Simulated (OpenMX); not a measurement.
**In2Pt (Damiaoite) in OpenMX: the effect of dispersion**

In2Pt (Damiaoite):

```xyz
3
Lattice="0.0000 3.1820 3.1820 3.1820 0.0000 3.1820 3.1820 3.1820 0.0000" Properties=species:S:1:pos:R:3 pbc="T T T"
Pt    0.0000    0.0000    0.0000
In    4.7730    4.7730    4.7730
In    1.5910    1.5910    1.5910
```

Alike in all runs:

```yaml
Program: OpenMX 3.8.5
Task: single point
Functional: PBE
Potentials_or_basis: OpenMX 2013 PBE set, Pt7.0-s3p2d2f1, In7.0-s3p2d2, grid cutoff 500 Ry
k_mesh: 5 × 5 × 5
Occupations: fermi-dirac, width 0.05 eV
Spin: no spin polarisation
```

| dispersion | pressure (GPa) |
| --- | --- |
| none | ? |
| D3 | 5.1 |
| D3(BJ) | 5.0 |
| D4 | 5.1 |

**Question.** What does the run with dispersion none give?

**Answer.** Pressure 8.6 GPa.

Caveats: the basis of atomic orbitals isn't converged, which shifts pressures, moduli and gaps; pairwise dispersion overbinds metals, which lowers pressure and volume (some runs).

Wall times with 3 atoms in the input: PBE single point, 82 s; PBE+D3(BJ) single point, 87 s; PBE+D3 single point, 87 s; PBE+D4 single point, 88 s. They ran on one thread of AMD EPYC 9R45 (Zen 5). This isn't a like-for-like benchmark. The hosts were shared with other jobs.
